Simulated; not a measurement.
A 4-atom cell of NaHF2 started from a crystallographic database with hydrogen sites as listed, relaxed with r2SCAN+rVV10: 4 runs, each a construction of maximally localised Wannier functions. It is trigonal, R-3m (No. 166); a = 3.395 Å, c = 13.708 Å in the conventional setting, 11.41 Å³ an atom. Na is surrounded by 6 F at 2.27 Å; H is surrounded by 2 F at 1.13 Å; F is surrounded by 1 H at 1.13 Å and 3 Na at 2.27 Å. No spin polarisation and no zero-point or thermal motion.

```yaml
crystal:
  lattice:
    - [1.69772, 0.98018, 4.56924]
    - [-1.69772, 0.98018, 4.56924]
    - [0.00000, -1.96035, 4.56924]
  atoms:
    - { symbol: Na, position: [0.00000, 0.00000, 0.00000] }
    - { symbol: H, position: [0.50000, 0.50000, 0.50000] }
    - { symbol: F, position: [0.41724, 0.41724, 0.41724] }
    - { symbol: F, position: [0.58276, 0.58276, 0.58276] }
```

Windows count from the top of the filled bands; a dash means that no such window was set (without an outer window there is no disentanglement). Rows marked drawn have settings drawn at random (some not listed).

```json
{"functional": "PBE", "SCF mesh": "8×8×8", "trial orbitals": "F p", "functions": "6", "mesh": "6×6×6", "window (eV)": "–", "frozen (eV)": "–", "settings": "chosen", "Ω total (Å²)": "3.47", "Ω invariant (Å²)": "3.46", "largest spread (Å²)": "0.58", "least projectability": "0.89", "interpolation miss of the model's filled bands (eV, to the nearest computed level)": "0.000"}
{"functional": "r2SCAN", "SCF mesh": "8×8×8", "trial orbitals": "F p", "functions": "6", "mesh": "6×6×6", "window (eV)": "–", "frozen (eV)": "–", "settings": "chosen", "Ω total (Å²)": "3.41", "Ω invariant (Å²)": "3.40", "largest spread (Å²)": "0.57", "least projectability": "0.89", "interpolation miss of the model's filled bands (eV, to the nearest computed level)": "0.000"}
{"functional": "HSE06", "SCF mesh": "6×6×6", "trial orbitals": "F p", "functions": "6", "mesh": "6×6×6", "window (eV)": "–", "frozen (eV)": "–", "settings": "chosen", "Ω total (Å²)": "3.37", "Ω invariant (Å²)": "3.36", "largest spread (Å²)": "0.56", "least projectability": "0.90", "interpolation miss of the model's filled bands (eV, to the nearest computed level)": "–"}
{"functional": "PBE", "SCF mesh": "8×8×8", "trial orbitals": "F p, F s", "functions": "8", "mesh": "6×6×6", "window (eV)": "–", "frozen (eV)": "–", "settings": "drawn", "Ω total (Å²)": "4.51", "Ω invariant (Å²)": "4.01", "largest spread (Å²)": "0.63", "least projectability": "0.77", "interpolation miss of the model's filled bands (eV, to the nearest computed level)": "0.000"}
```

A dash in the last column means that the miss wasn't evaluated.

Cost: 4 timed runs behind this (inputs of 4 atoms) took 1.4 to 76 s of wall time each, on 4 threads of Arm Neoverse V2. Launch command: `dft run input.yaml --threads 4 --pin off --max-ram 3686MiB --backend cpu --events-out ev --progress --plain --runs-dir out`. The hosts were shared with other jobs. The program was a development build.
